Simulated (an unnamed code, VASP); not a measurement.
## Two plane-wave programs on Cr

File INCAR:

```
SYSTEM = Cr
PREC = Accurate
ENCUT = 520
EDIFF = 1E-6
ISMEAR = 0
SIGMA = 0.1
LREAL = .FALSE.
LASPH = .TRUE.
NELM = 100
ALGO = Fast
ISIF = 2
LWAVE = .FALSE.
LCHARG = .FALSE.
GGA = PE
NBANDS = 19
```

KPOINTS

```
Automatic mesh
0
G
  21 21 10
  0 0 0
```

File POSCAR:

```
Cr
1.0
    2.4849820546      0.0000000000      0.0000000000
   -1.2424910273      2.1520575872      0.0000000000
    0.0000000000      0.0000000000      4.4557650231
Cr
2
Direct
    0.3333333333      0.6666666667      0.2500000000
    0.6666666667      0.3333333333      0.7500000000
```

Input for the unnamed code:

```yaml
crystal:
  lattice:
    - [2.4849820546, 0.0, 0.0]
    - [-1.2424910273, 2.1520575872, 0.0]
    - [0.0, 0.0, 4.4557650231]
  atoms:
    - { symbol: Cr, position: [0.3333333333, 0.6666666667, 0.25] }
    - { symbol: Cr, position: [0.6666666667, 0.3333333333, 0.75] }
basis:
  ecutwfc: 420
kpoints:
  mp_grid: { grid: [21, 21, 10] }
  band_path:
    path:
      - [[0.0, 0.0, 0.0], [0.5, 0.0, 0.0], [0.33333333, 0.33333333, 0.0], [0.0, 0.0, 0.0], [0.0, 0.0, 0.5], [0.5, 0.0, 0.5], [0.33333333, 0.33333333, 0.5], [0.0, 0.0, 0.5]]
      - [[0.5, 0.0, 0.5], [0.5, 0.0, 0.0]]
      - [[0.33333333, 0.33333333, 0.5], [0.33333333, 0.33333333, 0.0]]
    npoints: 14
hamiltonian:
  xc: pbe
scf:
  occupations: { method: gaussian, width: 0.1 }
  n_extra_bands: 6
output:
  forces: true
  stress: true
  eigenvalues: true
  populations: true
  dos: { projected: true, de: 0.02, nscf_kmesh: { grid: [32, 32, 15] } }
  bader: true
  write_density: true
  write_potential: true
  elf: true
  volumetric_format: npy
```

This isn't the form of Cr at room conditions, which is bcc.

Alike in both runs: task single point; functional PBE; k mesh 21 × 21 × 10; occupations gaussian, width 0.1 eV; no spin polarisation.

|  | VASP | unnamed code |
| --- | --- | --- |
| version | VASP 6.6.1 | unnamed code |
| potentials or method | VASP PAW PBE potentials, release 64 (Cr_pv) | scalar-relativistic, plane waves, PAW |
| plane-wave cutoff (eV) | 520 | 420 |
| valence electrons in the cell | 24 | 28 |

The unnamed code gave:

```
gap on the k mesh at the Fermi level (eV)       : none
pressure (GPa)                                  : 0.0
largest component of the traceless stress (GPa) : 0.00
```

Problem. Which values does VASP return?

Solution. gap on the k mesh at the Fermi level (eV): none; pressure (GPa): -0.4; largest component of the traceless stress (GPa): 0.12.

A gap of «none» marks a metal or a gap that the smearing closes. The two sets of potentials don't hold the same shells in valence.

Caveats: the run has no spin polarisation. Spin polarisation is off, so any magnetic state and its effect on volume and gap are missing.

Run times:

- unnamed code: 30 s of wall time on 1 thread of an Arm Neoverse V1, started by `dft run input.yaml --threads 1 --pin off --max-ram 2560MiB --backend cpu --events-out ev --progress --plain --runs-dir out`.

Each run was timed once on a host shared with other jobs, which can slow it. A time includes anything else that the run computed. The unnamed code was a development build. These times show the scale of the cost.
